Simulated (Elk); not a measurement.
# ZnS under changes of volume

One of the cells (19.727 Å³/atom); the others are scaled copies at fixed shape and fractional positions:

```
Zn S
1.0
     0.00000    2.70200    2.70200
     2.70200    0.00000    2.70200
     2.70200    2.70200    0.00000
Zn S
1 1
Direct
  0.75000 0.75000 0.75000
  0.00000 0.00000 0.00000
```

- Program: Elk 11.2.3 (patched build)
- Functional: BLYP
- Potentials or basis: APW+lo converged
- rgkmax: 10
- k mesh: 9 × 9 × 9
- Occupations: fermi-dirac, width 0.05 eV
- Spin: no spin polarisation

```csv
volume (Å³/atom),energy over the lowest point (meV/atom),gap on the mesh (eV)
18.543,84.34,2.38
18.938,59.10,2.28
19.332,?,?
19.727,23.41,2.09
20.121,11.99,2.00
20.516,4.29,1.91
20.910,0.00,1.83
```

Problem. What does the run at 19.332 Å³/atom give?

Solution. Energy over the lowest point 38.97 meV/atom; gap on the mesh 2.19 eV.

Worked out: A Birch-Murnaghan fit of order 3 (a polynomial in V^(-2/3)) to the other rows has its minimum at 21.28 Å³/atom, just outside them, with B0 = V·E''(V) = 61 GPa and B' = 4.3. It gives 38.99 meV/atom at 19.332 Å³/atom, against the run's 38.97. A straight line through the other rows of the gap, of slope -4.6 eV per unit of ln V (its deformation potential), gives 2.19 eV, against the run's 2.19.

Energies are extrapolated to zero smearing.

Caveats: some core charge leaks from the spheres.

Run times: 7 timed runs behind this (BLYP equation of state; inputs of 2 atoms) needed 3.8 to 4.5 min of wall time each (median 4.2 min), on 2 threads of Arm Neoverse V1. Launch command: `OMP_NUM_THREADS=2 elk`. The hosts were shared, so the times are rough.
